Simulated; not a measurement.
The system is Ti2Sn.

```xyz
6
Lattice="4.6530 0.0000 0.0000 -2.3265 4.0296 0.0000 0.0000 0.0000 5.7000" Properties=species:S:1:pos:R:3 pbc="T T T"
Sn    2.3265    1.3432    4.2750
Sn    0.0000    2.6864    1.4250
Ti    0.0000    0.0000    2.8500
Ti    0.0000    0.0000    0.0000
Ti    2.3265    1.3432    1.4250
Ti    0.0000    2.6864    4.2750
```

Base run:

| Quantity | Value |
| --- | --- |
| Program | unnamed code |
| Functional | PBEsol |
| Potentials or basis | all-electron LAPW, scalar-relativistic |
| Cutoff | 245 eV (chosen from the basis error) |
| Basis error allowed | 0.002 eV/atom |
| k mesh | 7 × 7 × 5 |
| Occupations | fermi-dirac, width 0.05 eV |
| Spin | no spin polarisation |

Its results: pressure -0.5 GPa.

Task: The run is repeated on the same cell with these changes: functional from PBEsol to LDA. What comes out?

Result: Pressure -4.4 GPa.

LDA binds more tightly than PBEsol, so the same cell stands under less pressure.

Wall time of the runs with 6 atoms in the input: PBEsol band structure, 18 s; LDA band structure, 22 s. They ran on 4 threads of AMD EPYC 7R43 (Zen 3). This isn't a like-for-like benchmark. The hosts were shared with other jobs. The program was a development build.
